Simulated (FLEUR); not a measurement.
# GeSe (Fm-3m) in FLEUR: further runs, part 2 of 3

FLEUR MaX-R8.1 (later development tree). Earlier steps stand in the parts before.

## Step 3: Single point, PBE

inp.xml reads:

```xml
<?xml version="1.0" encoding="UTF-8" standalone="no"?>
<fleurInput fleurInputVersion="0.39">
   <comment>
      GeSe                                                                                                
   </comment>
   <calculationSetup>
      <cutoffs Kmax="3.8" Gmax="11.8" GmaxXC="11.8" numbands="0"/>
      <scfLoop itmax="60" minDistance="0.00001" maxIterBroyd="15" imix="Anderson" alpha="0.05" precondParam="0.0" spinf="2.0" sdNocoIR="T"/>
      <coreElectrons ctail="T" frcor="F" kcrel="0" coretail_lmax="0"/>
      <xcFunctional name="pbe" relativisticCorrections="F"/>
      <magnetism jspins="1"/>
      <soc l_soc="F" theta="0.0" phi="0.0" spav="F"/>
      <expertModes spex="0" secvar="F"/>
      <geometryOptimization l_f="T" forcealpha="1.0" forcemix="BFGS" epsdisp="0.0005" epsforce="0.0002"/>
      <ldaU l_linMix="F" mixParam="0.05" spinf="1.0"/>
   </calculationSetup>
   <cell>
      <bzIntegration valenceElectrons="38.0" mode="hist" fermiSmearingEnergy="0.00183747">
         <kPointListSelection listName="default-1"/>
         <!-- k-points included here -->
         <xi:include xmlns:xi="http://www.w3.org/2001/XInclude" href="kpts.xml"> </xi:include>
      </bzIntegration>
      <!-- symmetry operations included here -->
      <xi:include xmlns:xi="http://www.w3.org/2001/XInclude" href="sym.xml"> </xi:include>
      <bulkLattice scale="1.0">
         <bravaisMatrix>
            <row-1>    0.0000000000000000     5.3072082419598008     5.3072082419598008</row-1>
            <row-2>    5.3072082419598008     0.0000000000000000     5.3072082419598008</row-2>
            <row-3>    5.3072082419598008     5.3072082419598008     0.0000000000000000</row-3>
         </bravaisMatrix>
      </bulkLattice>
   </cell>
   <atomSpecies>
      <species name="Selenium (Se)" element="Se" atomicNumber="34">
         <mtSphere radius="2.38" gridPoints="813" logIncrement="0.015"/>
         <atomicCutoffs lmax="10" lnonsphr="8"/>
         <electronConfig flipSpins="F">
            <coreConfig>(1s1/2) (2s1/2) (2p1/2) (2p3/2) (3s1/2) (3p1/2) (3p3/2)</coreConfig>
            <valenceConfig>(3d3/2) (3d5/2) (4s1/2) (4p1/2) (4p3/2)</valenceConfig>
            <stateOccupation state="(4p1/2)" spinUp="0.666667" spinDown="0.666667"/>
            <stateOccupation state="(4p3/2)" spinUp="1.333333" spinDown="1.333333"/>
         </electronConfig>
         <energyParameters s="4" p="4" d="4" f="4"/>
         <lo type="SCLO" l="2" n="3" eDeriv="0"/>
         <lo type="SCLO" l="0" n="4" eDeriv="2"/>
         <lo type="SCLO" l="1" n="4" eDeriv="2"/>
         <lo type="SCLO" l="3" n="4" eDeriv="2"/>
      </species>
      <species name="Germanium (Ge)" element="Ge" atomicNumber="32">
         <mtSphere radius="2.38" gridPoints="813" logIncrement="0.015"/>
         <atomicCutoffs lmax="10" lnonsphr="8"/>
         <electronConfig flipSpins="F">
            <coreConfig>(1s1/2) (2s1/2) (2p1/2) (2p3/2)</coreConfig>
            <valenceConfig>(3s1/2) (3p1/2) (3p3/2) (4s1/2) (3d3/2) (3d5/2) (4p1/2) (4p3/2)</valenceConfig>
            <stateOccupation state="(4p1/2)" spinUp="0.333333" spinDown="0.333333"/>
            <stateOccupation state="(4p3/2)" spinUp="0.666667" spinDown="0.666667"/>
         </electronConfig>
         <energyParameters s="4" p="4" d="3" f="4"/>
         <lo type="SCLO" l="0" n="3" eDeriv="0"/>
         <lo type="SCLO" l="1" n="3" eDeriv="0"/>
         <lo type="SCLO" l="1" n="3" eDeriv="1"/>
         <lo type="HELO" l="2" n="4" eDeriv="0"/>
         <lo type="HELO" l="2" n="4" eDeriv="1"/>
         <lo type="SCLO" l="3" n="4" eDeriv="2"/>
      </species>
   </atomSpecies>
   <atomGroups>
      <atomGroup species="Selenium (Se)">
         <relPos label="                   1">1.000/2.000 1.000/2.000 1.000/2.000</relPos>
         <force calculate="T" relaxXYZ="TTT"/>
      </atomGroup>
      <atomGroup species="Germanium (Ge)">
         <relPos label="                   2">.0000000000 .0000000000 .0000000000</relPos>
         <force calculate="T" relaxXYZ="TTT"/>
      </atomGroup>
   </atomGroups>
   <output dos="F" band="F" slice="F">
      <checks vchk="F" cdinf="F"/>
      <bandDOS minEnergy="-.5*Htr" maxEnergy="0.5*Htr" sigma="0.015" storeEVData="T"/>
      <vacuumDOS vacdos="F" integ="F" star="F" nstars="0" locx1="0.0" locy1="0.0" locx2="0.0" locy2="0.0" nstm="0" tworkf="0.0"/>
      <unfoldingBand unfoldBand="F" supercellX="1" supercellY="1" supercellZ="1"/>
      <plotting iplot="0" polar="F">
         <plot TwoD="T" vec1="  1.0  0.0  0.0" vec2="  0.0  1.0  0.0" vec3="  0.0  0.0  1.0" zero="  0.0  0.0  0.0" file="plot"/>
      </plotting>
      <chargeDensitySlicing numkpt="0" minEigenval="0.0" maxEigenval="0.0" nnne="0" pallst="F"/>
      <specialOutput eonly="F"/>
      <moessbauerParams electricFieldGradient="T" isomerShift="T" coreHyperfine="T" valenceHyperfine="T"/>
      <magneticCircularDichroism mcd="F" energyLo="-10.0" energyUp="0.0"/>
   </output>
  <!-- We include the file relax.xml here to enable relaxations (see documentation) -->
  <xi:include xmlns:xi="http://www.w3.org/2001/XInclude" href="relax.xml"> <xi:fallback/> </xi:include>
</fleurInput>
```

crystal.txt reads:

```
GeSe
&input cartesian=F /
0.0000000000  2.8084536552  2.8084536552
2.8084536552  0.0000000000  2.8084536552
2.8084536552  2.8084536552  0.0000000000
1.8897261246
1.0 1.0 1.0

2
34 0.5000000000  0.5000000000  0.5000000000
32 0.0000000000  0.0000000000  0.0000000000

&kpt div1=8 div2=8 div3=8 gamma=T /
```

Potentials or basis: all-electron, FLAPW.

Launch:

```console
$ inpgen -f crystal.txt -profile fastHighL
$ # inp.xml edited to the form shown
$ fleur_MPI
```

Log:

```text
Welcome to FLEUR        (www.flapw.de)
      MaX-Release 8.1          (www.max-centre.eu)

 ========== k-point set info ==========
 Selected k-point list: default-1
 k-point list type: mesh
 8 x 8 x 8
 Number of k points: 29

 ------------Calculation Setup---------------------------
 Number of MPI-tasks      :            1
 Number of PE/node        :            1
 Number of OMP-threads    :            1
 Most efficient MPI parallelization for:
           1          29
 Additional eigenvalue parallelization possible
 Number of basis functions:          374
 Approximate size of matrices (H+S) per k-point:         0.002 GB
 --------------------------------------------------------
 Iteration:     1   Distance:       4.16986262 me/bohr^3
 Iteration:     2   Distance:       3.75549525 me/bohr^3
 Iteration:     3   Distance:       1.87491145 me/bohr^3
 Iteration:     4   Distance:       0.82665984 me/bohr^3
 Iteration:     5   Distance:       0.67677202 me/bohr^3
 Iteration:     6   Distance:       0.08970934 me/bohr^3
 Iteration:     7   Distance:       0.08105767 me/bohr^3
 Iteration:     8   Distance:       0.03365084 me/bohr^3
 Iteration:     9   Distance:       0.00426842 me/bohr^3
 Iteration:    10   Distance:       0.00593926 me/bohr^3
 Iteration:    11   Distance:       0.00036527 me/bohr^3
 Iteration:    12   Distance:       0.00032614 me/bohr^3
 Iteration:    13   Distance:       0.00008108 me/bohr^3
 Iteration:    14   Distance:       0.00000917 me/bohr^3

 ********************************************************************
 Run finished successfully
 Stop message:
   Structural relaxation: Done
 ********************************************************************
```

out.xml (last iteration):

```text
<iteration numberForCurrentRun="   15" overallNumber="   15">
         <energyParameters units="Htr">
            <atomicEP atomType="1" spin="1" branch="4s" branchLowest="-7.41" branchHighest="0.24" value="-0.2492280069"/>
            <atomicEP atomType="1" spin="1" branch="4p" branchLowest="-5.18" branchHighest="0.90" value="0.0960891791"/>
            <atomicEP atomType="1" spin="1" branch="4d" branchLowest="-1.51" branchHighest="2.05" value="0.3705781419"/>
            <atomicEP atomType="1" spin="1" branch="4f" branchLowest="-9.99" branchHighest="2.97" value="0.5384093494"/>
            <loAtomicEP atomType="1" spin="1" branch="3d" branchLowest="-9.99" branchHighest="-1.51" value="-1.5139587855"/>
            <loAtomicEP atomType="1" spin="1" branch="4s" branchLowest="-7.41" branchHighest="0.24" value="-0.2492280069"/>
            <loAtomicEP atomType="1" spin="1" branch="4p" branchLowest="-5.18" branchHighest="0.90" value="0.0929646929"/>
            <loAtomicEP atomType="1" spin="1" branch="4f" branchLowest="-9.99" branchHighest="2.97" value="0.5384118063"/>
            <atomicEP atomType="2" spin="1" branch="4s" branchLowest="-5.79" branchHighest="0.64" value="-0.0807912564"/>
            <atomicEP atomType="2" spin="1" branch="4p" branchLowest="-3.85" branchHighest="1.27" value="0.1648472233"/>
            <atomicEP atomType="2" spin="1" branch="3d" branchLowest="-9.99" branchHighest="-0.66" value="-0.6693876835"/>
            <atomicEP atomType="2" spin="1" branch="4f" branchLowest="-9.99" branchHighest="3.11" value="0.5468684801"/>
            <loAtomicEP atomType="2" spin="1" branch="3s" branchLowest="-50.00" branchHighest="-5.79" value="-5.7905504921"/>
            <loAtomicEP atomType="2" spin="1" branch="3p" branchLowest="-43.63" branchHighest="-3.85" value="-3.8496453903"/>
            <loAtomicEP atomType="2" spin="1" branch="3p" branchLowest="-43.63" branchHighest="-3.85" value="-3.8496453903"/>
            <heloAtomicEP atomType="2" spin="1" branch="4d" branchLowest="1.79" branchHighest="1.79" value="1.7923426240"/>
            <heloAtomicEP atomType="2" spin="1" branch="4d" branchLowest="1.79" branchHighest="1.79" value="1.7923426240"/>
            <loAtomicEP atomType="2" spin="1" branch="4f" branchLowest="-9.99" branchHighest="3.11" value="0.5468709661"/>
         </energyParameters>
         <eigenvalues>
            <eigenvaluesAt spin="1" ikpt="1" k_x="0.00000000" k_y="0.00000000" k_z="0.00000000">
                      -5.7905502179       -3.8475565098       -3.8475565098       -3.8475565098       -1.5160113538
                      -1.5160113538       -1.5159480621       -1.5159480621       -1.5159480621       -0.6778239383
                      -0.6778239383       -0.6777572389       -0.6777572389       -0.6777572389       -0.3002827746
                       0.0463077223        0.1626321910        0.1626321910        0.1626321910        0.3979335697
                       0.3979335697        0.3979335697        0.4681559358        0.4681559358        0.4681559358
                       0.5558316921        0.5558316921        0.5925550177        0.6061712060        1.1480874238
            </eigenvaluesAt>
            <eigenvaluesAt spin="1" ikpt="2" k_x="0.00000000" k_y="0.00000000" k_z="0.12500000">
                      -5.7905501979       -3.8475565279       -3.8475563596       -3.8475563596       -1.5160090640
                      -1.5160090640       -1.5159540046       -1.5159444520       -1.5159444520       -0.6778337913
                      -0.6778337913       -0.6777594483       -0.6777319396       -0.6777319396       -0.2946188347
                       0.0189028801        0.1629799167        0.1629799167        0.1805091678        0.3684979727
                       0.3684979727        0.3701601876        0.4687038510        0.4834823259        0.4834823259
                       0.5992531997        0.5992531997        0.6368463465        0.6423854113        1.0298367650
            </eigenvaluesAt>
            <eigenvaluesAt spin="1" ikpt="3" k_x="0.00000000" k_y="0.00000000" k_z="0.25000000">
                      -5.7905502271       -3.8475571490       -3.8475566315       -3.8475566315       -1.5160171033
[... 33 lines left out ...]
            <state n="3" l="1" j="1.5" energy="-5.1141609763" weight="2.0000000000"/>
         </coreStates>
         <coreStates atomType="     2" atomicNumber=" 32" spin="1" kinEnergy="   1818.6312364404" eigValSum="  -1166.4940131722" lostElectrons=" 0.000000">
            <state n="1" l="0" j="0.5" energy="-402.3102939988" weight="1.0000000000"/>
            <state n="2" l="0" j="0.5" energy="-49.9969546391" weight="1.0000000000"/>
            <state n="2" l="1" j="0.5" energy="-44.4275579841" weight="1.0000000000"/>
            <state n="2" l="1" j="1.5" energy="-43.2560999821" weight="2.0000000000"/>
         </coreStates>
         <allElectronCharges>
            <spinDependentCharge spin="1" total="66.0000000" interstitial="3.3753722" mtSpheres="62.6246278"/>
            <totalCharge value="65.9999999972"/>
         </allElectronCharges>
         <moessbauerParams unitsHFF="kG" unitsIS="e/bohr^3" unitsEFG="Htr/bohr^2">
            <coreIsomerShift atomType="1" isTotal="39978.08855">
               <shell n="1" l="0" isomerShift="35696.05450"/>
               <shell n="2" l="0" isomerShift="3660.63615"/>
               <shell n="2" l="1" isomerShift="36.86619"/>
               <shell n="3" l="0" isomerShift="578.65128"/>
               <shell n="3" l="1" isomerShift="5.88043"/>
            </coreIsomerShift>
            <coreIsomerShift atomType="2" isTotal="31457.17356">
               <shell n="1" l="0" isomerShift="28559.16761"/>
               <shell n="2" l="0" isomerShift="2872.77050"/>
               <shell n="2" l="1" isomerShift="25.23545"/>
            </coreIsomerShift>
            <isomerShift atomType="1" nucleusRadius="0.0001013" averageDensity="40034.64893"/>
            <isomerShift atomType="2" nucleusRadius="0.0000986" averageDensity="31933.60008"/>
            <electricFieldGradient atomType="1" VXX="0.00000" VYY="0.00000" VZZ="0.00000" asymParam="0.00000">
            </electricFieldGradient>
            <electricFieldGradient atomType="2" VXX="0.00000" VYY="0.00000" VZZ="0.00000" asymParam="0.00000">
            </electricFieldGradient>
         </moessbauerParams>
         <totalEnergy                                    value="    -4529.3369805396" units="Htr">
            <sumOfEigenvalues                            value="    -2612.9639938114">
               <coreElectrons value="-2556.5461678502"/>
               <valenceElectrons value="-56.4178259612"/>
            </sumOfEigenvalues>
            <densityCoulombPotentialIntegral value="-7026.1445567135"/>
            <densityEffectivePotentialIntegral value="-7244.4253211758"/>
            <chargeDenXCDenIntegral value="-167.7688754131"/>
            <FockExchangeEnergyValence value="0.0000000000"/>
            <FockExchangeEnergyCore value="0.0000000000"/>
            <atomTypeDependentContributions atomType="1">
               <electronNucleiInteractionDifferentMTs value="2925.9892054222"/>
               <MadelungTerm value="-15.1778351477"/>
            </atomTypeDependentContributions>
            <atomTypeDependentContributions atomType="2">
               <electronNucleiInteractionDifferentMTs value="2523.8362236625"/>
               <MadelungTerm value="-14.9538899018"/>
            </atomTypeDependentContributions>
            <tkbTimesEntropy value="0.0000284907"/>
            <freeEnergy value="-4529.3370090304"/>
            <extrapolationTo0K value="-4529.3369947850"/>
         </totalEnergy>
         <totalForcesOnRepresentativeAtoms units="Htr/bohr">
            <forceTotal atomType="1" x="5.307208" y="5.307208" z="5.307208" F_x="0.00000000" F_y="0.00000000" F_z="0.00000000"/>
            <forceTotal atomType="2" x="0.000000" y="0.000000" z="0.000000" F_x="0.00000000" F_y="0.00000000" F_z="0.00000000"/>
         </totalForcesOnRepresentativeAtoms>
      </iteration>
```

It took 39 s on 1 thread of Arm Neoverse V2, shared host; peak memory 0.07 GiB.

What came out:

```
Free energy                                           : -123249.5388 eV
Band gap on the k mesh                                : 0.14 eV, direct
Valence electrons inside the program's atomic spheres : Se 14.40; Ge 20.22 (radii Se 2.38, Ge 2.38 bohr)
```

Levels at points of the mesh, in eV from the valence-band top:
```
           k point  band 15  band 16  band 17  band 18  band 19  band 20  band 21  band 22  band 23  band 24
(0.00, 0.00, 0.00)   -14.95    -5.52    -2.35    -2.35    -2.35     4.05     4.05     4.05     5.96     5.96
(0.00, 0.00, 0.50)   -13.47    -9.56    -2.11    -2.11     0.00     0.14     0.60     0.60     9.37    10.83
(0.00, 0.50, 0.50)   -13.16    -7.37    -6.43    -4.21    -4.21     2.78     5.60     5.60     6.92    10.85
```

Core levels (eV from the Fermi level):
```tsv
atom	levels
1 Se	1s1/2 -12495.9, 2s1/2 -1601.4, 2p1/2 -1436.0, 2p3/2 -1394.3, 3s1/2 -208.4, 3p1/2 -151.9, 3p3/2 -146.0
2 Ge	1s1/2 -10954.3, 2s1/2 -1367.3, 2p1/2 -1215.8, 2p3/2 -1183.9
```

(Part 2 of 3 ends here.)
